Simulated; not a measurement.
A (110) slab of ZrO (Fm-3m (No. 225)), 7 planes, outer planes ZrO (top) and ZrO (bottom), with 14 atoms (Zr7O7) in a surface cell of A = 14.797 Å², as cut from the bulk:

```
CELL_PARAMETERS angstrom
3.23462 0.00000 0.00000
0.00000 4.57445 0.00000
0.00000 0.00000 24.70387
ATOMIC_POSITIONS crystal
Zr 0.50000 0.50000 0.30360
O 0.50000 0.00000 0.30360
Zr 0.00000 0.00000 0.36906
O 0.00000 0.50000 0.36906
Zr 0.50000 0.50000 0.43453
O 0.50000 0.00000 0.43453
Zr 0.00000 0.00000 0.50000
O 0.00000 0.50000 0.50000
Zr 0.50000 0.50000 0.56547
O 0.50000 0.00000 0.56547
Zr 0.00000 0.00000 0.63094
O 0.00000 0.50000 0.63094
Zr 0.50000 0.50000 0.69640
O 0.50000 0.00000 0.69640
```

The calculation used DFT r2SCAN, scalar-relativistic, plane waves, PAW. Plane waves to 500 eV, a k mesh through Γ of 11×8×1 on the computed 14-atom cell and Gaussian smearing (0.10 eV); no spin polarisation. The cell repeats along c with a dipole correction in the vacuum.

Against the same 14 atoms in the bulk, the slab as cut lies 2.946 eV higher and the relaxed slab 2.708 eV higher.

Task: Work out the surface energy before and after relaxation.

Result: The slab has two faces, so γ = (E_slab − N·E_bulk)/(2A), the mean of both. As cut: 2.946/(2 × 14.797) = 0.0995 eV/Å², and 1 eV/Å² = 16.02 J/m², so γ = 1.59 J/m². Relaxed: 2.708/(2 × 14.797) = 0.0915 eV/Å² = 1.47 J/m². Relaxation recovers 8 % of the cost of cutting.

Task: What is the ideal work of this cut, per area?

Result: Griffith's ideal work is 2γ: 3.19 J/m² if the new faces stay rigid, 2.93 J/m² if they relax. One thickness was run, 7 planes, so γ can still shift with it.

Wall time of the runs, where recorded: r2SCAN cell relaxation (2 atoms), 34 s; r2SCAN single point (2 runs, 2 to 14 atoms), 59 s to 4.2 min each; r2SCAN relaxation (14 atoms), 22 min. They ran on one thread (processor not recorded). The times give a sense of scale, and aren't a controlled comparison. The program was a development build.
